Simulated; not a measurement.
## SCF questions for V$_{3}$S$_{4}$

We look at V$_{3}$S$_{4}$: the coordinates of a database entry, unrelaxed (space group P6_3/m), with 14 atoms per cell. Forces or pressure are large there, so the entry is far from the computed equilibrium and may be faulty or of a sample under other conditions, or the chosen U doesn't suit it. Source: COD entry 2001605; the sample's temperature and pressure aren't taken into account, and it need not be the stable phase.

```xyz
14
Lattice="9.1180 0.0000 0.0000 -4.5590 7.8964 0.0000 0.0000 0.0000 3.3035" Properties=species:S:1:pos:R:3 pbc="T T T"
V     3.8897    0.9602    0.8259
V     1.1133    3.8487    2.4776
V     6.3416    2.8885    0.8259
V     0.6693    6.9362    2.4776
V     3.4457    4.0477    0.8259
V    -1.7826    5.0079    2.4776
S     1.8131    2.3460    0.8259
S    -1.1252    2.7432    2.4776
S     6.1797    0.3972    0.8259
S     2.7459    5.5504    2.4776
S     5.6842    5.1532    0.8259
S    -1.6207    7.4992    2.4776
S     0.0000    5.2643    0.8259
S     4.5590    2.6321    2.4776
```

Atoms are numbered from 1 in the order listed.

Computed with a development build ahead of 0.2.0, DFT, r2SCAN+U, PAW, plane waves, scalar-relativistic.

```
Hubbard term (Dudarev form) : U − J = 2.6 eV on V d, on Löwdin-orthonormalised all-electron atomic orbitals
Plane-wave cutoff           : 500 eV
k-point mesh                : 2×2×5 (Γ-centred)
Occupations                 : Fermi–Dirac smearing, 0.05 eV
Spin                        : collinear, starting moments V1 2.00, V2 2.00, V3 2.00, V4 2.00, V5 2.00, V6 2.00 μB
```

Moments by site are taken inside atomic spheres; the rest lies between them.

The starting density is a sum of atomic densities. β is the mixing step of the charge; the magnetisation has a step of its own, which the program sets unless it is named.

A static U favours moments and orbital order; the result depends on U and need not be the measured state. Only one magnetic start was run, with no search, so the state need not be the lowest.

Default run: converged in 28 iterations, ferromagnetic, site moments V1 2.03, V2 2.03, V3 2.03, V4 2.03, V5 2.03, V6 2.03 μB, total 14.00 μB per cell, no gap on the k-mesh. The search for lower states is off, and runs that name a mixer don't switch to direct minimisation.

(1) Change to Broyden, β 0.7, preconditioner Kerker (limit 60 iterations). Does it converge, and to what?

(2) Change to iteration limit 5. Does it converge, and to what?

(3) Outcome with one k-point (Gamma), no switch to direct minimisation (limit 60 iterations)?

(4) Rank these settings by the iterations they needed, fewest first.
A. Anderson, β 1.0, backtracking line search
B. Broyden, β 0.3, history 8, no preconditioner
C. Broyden, β 0.5, history 3, no preconditioner
D. Broyden, β 0.7, preconditioner Kerker
E. default SCF settings

Answers

(1) Converged in 27 iterations: the same free energy.

(2) Not converged after 5 iterations. The run is cut off after 5 iterations, too early to settle (residual 5.1e+01 eV at the start, 8.0e-01 eV at the end).

(3) Converged in 27 iterations: free energy shifted by +787 meV/atom, forces change by up to 2.198 eV/Å, pressure 23.0 GPa against 17.0.

(4) C (24), B (26), D (27), E (28), A (29).

Timing: 7 timed runs behind this (inputs of 14 atoms; 1 unconverged or failed) lasted 12 to 45 s of wall time each (median 39 s), on 2 threads (processor not recorded).
